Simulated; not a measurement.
Runs of the program on Cu2Se (Berzelianite). The structure is cubic, space group F-43m (No. 216). Conventional cell: a = 5.840 Å, b = 5.840 Å, c = 5.840 Å, α = 90.00°, β = 90.00°, γ = 90.00°. Se (site symmetry -43m) has 4 Cu at 2.53 Å as nearest neighbours. Around Cu (site symmetry -43m) lie 4 Cu at 2.53 Å. Around Cu (site symmetry -43m) lie 4 Se at 2.53 Å and 4 Cu at 2.53 Å.

```tsv
task	level	potentials or basis	spin	U	cell	k mesh	cutoff (eV)	smearing	double counting	hubbard projectors	mesh quality	gap on the mesh (eV)	pressure (GPa)	largest force (eV/Å)
atomic charges	PBE0	SPMS NC	off	-	as given	5 × 5 × 5	952	gaussian 0.02 eV	-	-	coarse	none	(a)	-
density of states	r2SCAN+U	built-in PAW	SOC, no magnetisation	Cu d U = 3.5 eV	as given	8 × 8 × 8	500	gaussian 0.05 eV	amf	ortho-atomic (the default)	not flagged	none	-4.5	-
single point	LDA	JTH PAW	off	-	as given	8 × 8 × 8	1350	methfessel-paxton 0.1 eV	-	-	not flagged	none	-9.9	-
electron localisation function	r2SCAN+rVV10	built-in PAW	off	-	atoms moved at random, drawn with an rms of 0.02 Å	6 × 6 × 6	500	gaussian 0.05 eV	-	-	not flagged	none	-5.8	0.11
phonons	BLYP	built-in PAW	collinear, antiferromagnetic start	-	as given	6 × 6 × 6	420	methfessel-paxton 0.025 eV	-	-	not flagged	none	-	-
atomic charges	SVWN5	built-in PAW	SOC, no magnetisation	-	atoms moved at random, drawn with an rms of 0.15 Å	6 × 6 × 6	420	gaussian 0.1 eV	-	-	not flagged	none	-9.6	0.31
single point	RPBE+D3(BJ)	SPMS NC	off	-	as given	8 × 8 × 8	952	methfessel-paxton 0.1 eV	-	-	not flagged	none	-19.3	-
```

Question: Estimate the missing entries.

Answer: (a) -3.0.

Caveats: some runs use coarse meshes; the PAW data sets come from PBE, with cores solved anew for the run's functional, which leaves a small shift of forces and pressure (some runs); the potentials were made for another functional, which shifts forces and pressure (some runs); pairwise dispersion overbinds metals, which lowers pressure and volume (some runs); the thresholds are loose for stress (some runs); U without spin polarisation on a metal has little footing (some runs); so large a pressure means that the cell lies far from this level's equilibrium, or that cutoff or potentials fall short (some runs).

A k mesh can miss the band edges, and rows without SOC leave out spin-orbit coupling on Se.

A gap of «none» marks a metal or a gap under the smearing width.

The runs don't all hold the same shells in valence.

Time and hardware: 7 timed runs behind this needed 5 s to 1.9 min of wall time each (median 33 s), on 2 threads of Arm Neoverse V2 or Intel Xeon 6975P-C (Granite Rapids). Of these: RPBE+D3(BJ) single point, 5 s; LDA single point, 11 s. Launch command: `dft run input.yaml --threads 2 --pin off --max-ram 5120MiB --backend cpu --events-out ev --progress --plain --runs-dir out`. The times give a sense of scale, and aren't a controlled comparison. The hosts were shared, so the times are rough. The program was a development build.
